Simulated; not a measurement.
Relaxation: CrCdF6

Input:

```yaml
crystal:
  lattice:
    - [2.54007911, 1.46651517, 4.63704784]
    - [-2.54007911, 1.46651517, 4.63704784]
    - [0.0, -2.93303034, 4.63704784]
  atoms:
    - { symbol: Cd, position: [0.5, 0.5, 0.5] }
    - { symbol: Cr, position: [0.0, 0.0, 0.0] }
    - { symbol: F, position: [0.22, 0.63, 0.925] }
    - { symbol: F, position: [0.925, 0.22, 0.63] }
    - { symbol: F, position: [0.63, 0.925, 0.22] }
    - { symbol: F, position: [0.78, 0.37, 0.075] }
    - { symbol: F, position: [0.075, 0.78, 0.37] }
    - { symbol: F, position: [0.37, 0.075, 0.78] }
  symmetry: { detect: false, time_reversal: true }
kpoints:
  mp_grid: { grid: [4, 4, 4], shift: [0, 0, 0] }
magnetization:
  spin_polarized: true
scf:
  occupations: { method: fermi_dirac, width: 0.016 }
  lower_state_search: "off"
hamiltonian:
  pseudopotentials: { kind: paw }
  xc: r2scan
basis:
  ecutwfc: 500
  fft_grid_basis: typed
relax:
  max_steps: 80
  cell: { p_target: 20.0 }
  f_tol: 0.03
output:
  forces: true
  stress: true
  eigenvalues: true
  bader: true
  populations: true
  elf: true
  write_potential: true
  volumetric_format: npy
  dos:
    e_range: [-12, 8]
    de: 0.05
    projected: { site_lists: { Cd: [Cd], Cr: [Cr], F: [F] } }
  write_density: true
checkpoint:
  read: saved_state
```

Run with:

```bash
dft run input.yaml --threads 2 --pin off --max-ram 4096MiB --backend cpu --events-out ev --progress --plain --runs-dir out
```

Origin of the cell: a database entry, scaled a little.

The saved state is a converged single point of the same cell, with its larger moments on Cr2 up.

The program first moved the atoms by about 0.01 Å at random, to leave a saddle point that the symmetry would hold.

Steps («new basis» is an SCF on plane waves selected anew at the same cell):

```json
{"step": "1", "ΔH (meV/atom)": "0.0", "max force component (eV/Å)": "0.184", "P (GPa)": "1.74", "volume (Å³)": "103.64", "SCF iterations": "11", "step was": "accepted"}
{"step": "2", "ΔH (meV/atom)": "-153.7", "max force component (eV/Å)": "0.554", "P (GPa)": "13.82", "volume (Å³)": "90.24", "SCF iterations": "9", "step was": "accepted"}
{"step": "3", "ΔH (meV/atom)": "-205.8", "max force component (eV/Å)": "0.340", "P (GPa)": "24.60", "volume (Å³)": "79.88", "SCF iterations": "8", "step was": "accepted"}
{"step": "4", "ΔH (meV/atom)": "-211.9", "max force component (eV/Å)": "0.158", "P (GPa)": "19.41", "volume (Å³)": "83.21", "SCF iterations": "7", "step was": "accepted"}
{"step": "5", "ΔH (meV/atom)": "-213.6", "max force component (eV/Å)": "0.020", "P (GPa)": "19.94", "volume (Å³)": "82.31", "SCF iterations": "7", "step was": "accepted"}
{"step": "6", "ΔH (meV/atom)": "-213.6", "max force component (eV/Å)": "0.004", "P (GPa)": "20.03", "volume (Å³)": "82.21", "SCF iterations": "9", "step was": "accepted"}
{"step": "7", "ΔH (meV/atom)": "-209.8", "max force component (eV/Å)": "0.006", "P (GPa)": "20.06", "volume (Å³)": "82.21", "SCF iterations": "11", "step was": "new basis"}
{"step": "8", "ΔH (meV/atom)": "-209.8", "max force component (eV/Å)": "0.000", "P (GPa)": "20.00", "volume (Å³)": "82.23", "SCF iterations": "5", "step was": "accepted"}
{"step": "9", "ΔH (meV/atom)": "-209.8", "max force component (eV/Å)": "0.000", "P (GPa)": "20.00", "volume (Å³)": "82.23", "SCF iterations": "8", "step was": "new basis"}
```

Before:

Space group R-3 (No. 148); the run's cell has a = 5.487 Å, b = 5.487 Å, c = 5.487 Å, α = 55.15°, β = 55.15°, γ = 55.15°. Shortest distances: Cr–F 1.83 Å, Cd–F 2.20 Å, F–F 2.57 Å.

The relaxed structure.

Space group R-3 (No. 148); the run's cell has a = 5.115 Å, b = 5.115 Å, c = 5.115 Å, α = 54.38°, β = 54.38°, γ = 54.38°. Shortest distances: Cr–F 1.79 Å, Cd–F 2.15 Å, F–F 2.46 Å, Cd–Cr 3.46 Å.

```xyz
8
Lattice="2.3373 1.3494 4.3452 -2.3373 1.3494 4.3452 0.0000 -2.6989 4.3452" Properties=species:S:1:pos:R:3 pbc="T T T"
Cd   -0.0013    0.0040    6.5194
Cr   -0.0013    0.0040    0.0016
F    -0.8886   -1.5846    7.6713
F     1.8182    0.0299    7.6713
F    -0.9334    1.5668    7.6713
F     0.8861    1.5926    5.3676
F    -1.8207   -0.0218    5.3676
F     0.9308   -1.5588    5.3676
```

```yaml
Enthalpy_lowered_by: 209.8 meV/atom
Volume_change: -20.66 %
Final_pressure: 20.00 GPa
Relaxation_steps_listed: 9
Gap_on_the_mesh: 0.47 eV
Site_moments_at_the_end_small_spheres_which_read_low: Cr2 +1.6 μB
Total_moment: 2.00 μB
```

Caveats: the displaced walk ended near the symmetry of the start; the magnetic state was chosen at the start cell and may not be the lowest after relaxing; the program displaced the start to leave a saddle point.

It ran for 10 min on 2 threads of Arm Neoverse V2 (shared host), peak memory 0.93 GiB, from a saved density.
